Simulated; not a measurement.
Recipe of this trial structure of SiC: species swapped into a database cell of WC (P-6m2, No. 187), with Si on the W sites. Its size is a rough estimate.

```cif
data_structure
_symmetry_space_group_name_H-M 'P 1'
_symmetry_Int_Tables_number 1
_cell_length_a 2.9942
_cell_length_b 2.9942
_cell_length_c 2.9204
_cell_angle_alpha 90.000
_cell_angle_beta 90.000
_cell_angle_gamma 120.000
_cell_volume 22.67
loop_
_atom_site_label
_atom_site_type_symbol
_atom_site_fract_x
_atom_site_fract_y
_atom_site_fract_z
_atom_site_occupancy
Si1 Si 0.00000 0.00000 0.00000 1
C1 C 0.66667 0.33333 0.50000 1
```

These are results of DFT PBE, scalar-relativistic, plane waves, PAW, not measurements. Cutoff 420 eV, Gaussian smearing, Γ-centred meshes. Cell and atoms relax first on a coarse mesh and then on a finer one. In between, the cell is made exact in the group found at 0.06 Å. In metals the finer mesh still leaves noise of several meV/atom or more. The steps can't lower the symmetry of their start. No spin polarisation in the relaxation; trial moments died out in a coarse test.

A guess keeps its type if space group and coordination stay and the shape of the cell changes little (axis ratios within about 15 %, angles within 6°); the volume may change.

Task: Does this structure survive the relaxation?

Result: It keeps its type. The symmetry stays P-6m2 (No. 187). The end has the tungsten carbide type. The volume per atom shrinks by 19.5 %, from 11.3 to 9.1 Å³. The shortest distance goes from 2.26 Å (Si–C) to 2.09 Å (Si–C). The ratio c/a of the conventional cell changes by a factor of 0.92. Counting neighbours within 15 % of an atom's shortest distance, the start has C 6, Si 6 and the end C 6, Si 6.

The zero of energy is the elements' standard structures at the same level; no fitted shifts are applied.

Task: At what energy does it end?

Result: +1.10 eV/atom. The separate elements lie lower, so it is unstable against them.

The last run used a 24×24×22 mesh (in the run's order of axes) for its 2-atom cell and Gaussian smearing of 0.10 eV. The reference form of C is held partly by dispersion forces, which this level lacks. A structure relaxed within its symmetry needn't be a true minimum. Another cell of SiC relaxed alike, in P6_3mc (a measured cell (COD)), lies 1.30 eV/atom lower, so this cell isn't the stable form at this level.

Wall-clock times, where recorded: PBE single point (3 runs, 2 atoms), 0.62 to 2.7 s each; PBE cell relaxation (3 runs, 2 to 12 atoms), 6.1 to 55 s each. They ran on one thread of Arm Neoverse V2. Launch command: `dft run input.yaml --threads 1 --pin off --max-ram 2560MiB --backend cpu --events-out ev --progress --plain --runs-dir out`. Each time covers all that its run computed. The hosts were shared, so the times are rough. The program was a development build.
